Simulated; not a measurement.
**In: the effect of functional**

In:

```xyz
1
Lattice="-1.5923 1.5923 2.4232 1.5923 -1.5923 2.4232 1.5923 1.5923 -2.4232" Properties=species:S:1:pos:R:3 pbc="T T T"
In    0.0000    0.0000    0.0000
```

The cell isn't the ideal one: volume scaled by 0.94.

Alike in all runs:

* Program: an electronic-structure code
* Task: single point
* Potentials or basis: all-electron LAPW, scalar-relativistic
* Basis error allowed: 0.001 eV/atom
* k mesh: 11 × 11 × 11
* Occupations: fermi-dirac, width 0.05 eV
* Spin: no spin polarisation

```tsv
functional	cutoff	pressure (GPa)
LDA	189 eV (chosen from the basis error)	0.1
PBEsol	189 eV (chosen from the basis error)	?
r2SCAN	188 eV (chosen from the basis error)	3.4
```

Task: What does the run with functional PBEsol give?

Result: Pressure 2.0 GPa.

Runs at the PBE level aren't shown here.

Cost: 3 timed runs behind this needed 5.9 to 8 s of wall time each, on one thread of Intel Xeon Platinum 8488C (Sapphire Rapids). The hosts were shared with other jobs. The program was a development build.
